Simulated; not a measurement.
# ZrO2: the effect of functional

Crystal: ZrO2.

```
Zr O
1.0
     0.00000    2.57856    2.57856
     2.57856    0.00000    2.57856
     2.57856    2.57856    0.00000
Zr O
1 2
Direct
  0.00000 0.00000 0.00000
  0.75000 0.75000 0.75000
  0.25000 0.25000 0.25000
```

Measurements of this composition are mostly on another form, of space group No. 14.

The cell isn't the ideal one: volume scaled by 1.04.

Alike in all runs:

```yaml
Program: an electronic-structure code
Task: single point
Potentials_or_basis: all-electron LAPW, scalar-relativistic
Cutoff: 282 eV (chosen from the basis error)
Basis_error_allowed: 0.002 eV/atom
k_mesh: 9 × 9 × 9
Occupations: fermi-dirac, width 0.05 eV
Spin: no spin polarisation
```

Problem. One run gave: gap on the mesh 3.19 eV; pressure -17.7 GPa. Which functional did it use?
A. LDA
B. PBEsol
C. r2SCAN

Solution. A.

| functional | gap on the mesh (eV) | pressure (GPa) |
| --- | --- | --- |
| LDA | 3.19 | -17.7 |
| PBEsol | 3.23 | -12.4 |
| r2SCAN | 3.81 | -9.5 |

Caveats: an odd mesh through Γ misses points on the zone boundary, where band edges often lie.

Wall times with 3 atoms in the input: PBEsol single point, 7 s; LDA single point, 7.1 s; r2SCAN single point, 9.7 s. They ran on 2 threads of Intel Xeon Platinum 8375C (Ice Lake). This isn't a like-for-like benchmark. The hosts were shared, and the program was a development build.
